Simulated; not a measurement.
Crystal: AlIr.

```
CELL_PARAMETERS angstrom
2.99455 0.00000 0.00000
0.00000 2.99455 0.00000
0.00000 0.00000 2.99455
ATOMIC_POSITIONS crystal
Ir 0.50000 0.50000 0.50000
Al 0.00000 0.00000 0.00000
```

The cell comes from a database or a generator and needn't be the stable form of this composition.

* Program: an electronic-structure code
* Task: relaxation of cell and atoms
* Functional: B3LYP
* Potentials or basis: built-in PAW
* Cutoff: 420 eV (not typed: the program's choice for these potentials)
* k mesh: 5 × 5 × 5
* Occupations: fermi-dirac, width 0.05 eV
* Spin: no spin polarisation

At the start: volume 13.43 Å³/atom.

**Question.** Where does the relaxation end?

**Answer.** It ends after 5 steps and the volume is 13.67 Å³/atom (+1.8 %); space group Pm-3m (No. 221, to 0.05 Å).

The path:
| step | energy change (eV) | largest force (eV/Å) | volume (Å³) |
| --- | --- | --- | --- |
| 1 | 0.0000 | 0.0000 | 26.85 |
| 2 | -0.0050 | 0.0000 | 27.58 |
| 3 | -0.0065 | 0.0000 | 27.35 |
| 4 | -0.0065 | 0.0000 | 27.35 |
| 5 | -0.0069 | 0.0000 | 27.35 |

Final structure:
```
Ir Al
1.0
     3.01279    0.00000    0.00000
     0.00000    3.01279    0.00000
     0.00000    0.00000    3.01279
Ir Al
1 1
Cartesian
  1.5064 1.5064 1.5064
  0.0000 0.0000 0.0000
```

Caveat: the plane-wave basis is chosen anew once the cell has moved, so the energies of steps on either side of that aren't comparable; the PAW data sets come from PBE, with cores solved anew for the run's functional, which leaves a small shift of forces and pressure.

Timing: a run of the B3LYP cell relaxation behind this (2 atoms in its input) took 2.2 min on 2 threads of Intel Xeon at 2.5 GHz (Skylake/Cascade Lake), with a peak memory of 0.74 GiB. Command: `dft run input.yaml --threads 2 --pin off --max-ram 5632MiB --backend cpu --events-out ev --progress --plain --runs-dir out`. The host was shared with other jobs. The program was a development build.
